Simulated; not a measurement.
# AlCu3: what the smearing entropy tells about the Fermi level

Computed with DFT PBE, scalar-relativistic, plane waves, PAW.

```
Al Cu
1.0
     4.17251    0.00000    0.00000
     0.00000    5.10702    0.00000
     0.00000    0.00000    4.51172
Al Cu
2 6
Direct
  0.00000 0.00000 0.66111
  0.50000 0.50000 0.33889
  0.00000 0.50000 0.66267
  0.50000 0.00000 0.33733
  0.00000 0.25094 0.16006
  0.00000 0.74906 0.16006
  0.50000 0.24906 0.83994
  0.50000 0.75094 0.83994
```

```
plane-wave cutoff : 420 eV
Γ-centred k-mesh  : 8×8×8
spin treatment    : unpolarised
```

The same metal under several smearings of width σ, on one mesh. F is the free energy, TS the smearing's entropy term for the cell of 8 atoms, and E = F + TS. Gaussian occupations are ½ erfc[(ε − μ)/σ], and N counts both spins.

| rule | σ (eV) | F − F(narrowest) (meV/atom) | TS (meV/cell) |
| --- | --- | --- | --- |
| Fermi–Dirac | 0.02 | -0.009 | 3.797 |
| Fermi–Dirac | 0.2 | -19.793 | 312.377 |
| Fermi–Dirac | 0.3 | -44.116 | 702.466 |
| Gaussian | 0.05 | 0.000 | 3.637 |
| Gaussian | 0.1 | -0.638 | 13.154 |
| Gaussian | 0.2 | -3.012 | 49.694 |
| Gaussian | 0.3 | -6.854 | 109.845 |

**Question.** For a density of states N (both spins) that is flat over the smeared range, TS = Nσ²/2 (Gaussian) and (π²/3)Nσ² (Fermi–Dirac). What N does each run give?

**Answer.**
| rule | σ (eV) | N (states/eV a cell) |
| --- | --- | --- |
| Fermi–Dirac | 0.02 | 2.89 |
| Fermi–Dirac | 0.2 | 2.37 |
| Fermi–Dirac | 0.3 | 2.37 |
| Gaussian | 0.05 | 2.91 |
| Gaussian | 0.1 | 2.63 |
| Gaussian | 0.2 | 2.48 |
| Gaussian | 0.3 | 2.44 |

Equal entropy needs σ_Gauss = π√(2/3) σ_FD = 2.57 σ_FD, so a Fermi–Dirac width acts like a Gaussian one 2.57 times as large. At moderate widths N lies between 2.44 and 2.91. The drift shows structure in the density of states within the smeared window (a rise with width points to a dip at the Fermi level, a fall to a peak or a steep flank), or a mesh too coarse for the narrower widths. At the narrowest widths only the few mesh levels within σ of μ count, so N can scatter there.

**Question.** To second order F = E0 − TS/2 and E = E0 + TS/2. How well does E0 = (E + F)/2 undo the smearing?

**Answer.**
| rule | σ (eV) | F − E0(narrowest) (meV/atom) | (E + F)/2 − E0(narrowest) (meV/atom) |
| --- | --- | --- | --- |
| Fermi–Dirac | 0.02 | -0.24 | 0.00 |
| Fermi–Dirac | 0.2 | -20.02 | -0.50 |
| Fermi–Dirac | 0.3 | -44.34 | -0.44 |
| Gaussian | 0.05 | -0.23 | 0.00 |
| Gaussian | 0.1 | -0.87 | -0.04 |
| Gaussian | 0.2 | -3.24 | -0.13 |
| Gaussian | 0.3 | -7.08 | -0.22 |

At Gaussian 0.3 eV the free energy is off by -7.08 meV/atom and the mean by -0.22. What remains is of order σ⁴ plus the mesh error of the narrowest run, which is no exact reference. Forces and stress are derivatives of F, not of E0, so they keep the σ² error.

6 further runs of this set aren't shown, and 1 didn't finish or converge.

The entropies describe a metal with a modest density of states at the Fermi level. This fits broad Al s,p and Cu 4s,p bands, with the nearly filled Cu 3d shell lying deeper. Ordered by effective width, N falls and then levels off at 2.37, and the two rules nearly coincide where their effective widths match. The entropy therefore gives no sign of a pseudogap centred on the Fermi level, which might have been expected at an electron count typical of Hume-Rothery phases. A weak local maximum or sloping flank is possible, but so is uneven sampling of the Fermi surface, and one mesh can't separate them.

Averaging E and F removes most of the smearing error, yet the remainder doesn't follow a fourth-power law. It grows far too slowly for the Gaussian runs and shrinks slightly between the two wide Fermi–Dirac runs. This suggests that band structure or mesh discreteness finer than the smearing window spoils the low-order expansion, so the small residuals don't justify extrapolating to zero width with a single quartic term.

Run times: 7 timed runs behind this (PBE single point; inputs of 8 atoms) needed 40 to 47 s of wall time each (median 45 s), on 2 threads of Intel Xeon at 2.5 GHz (Skylake/Cascade Lake) or Intel Xeon at 2.7 GHz. Launch command: `dft run input.yaml --threads 2 --pin off --max-ram 5120MiB --backend cpu --events-out ev --progress --plain --runs-dir out`. The hosts were shared, and the program was a development build.
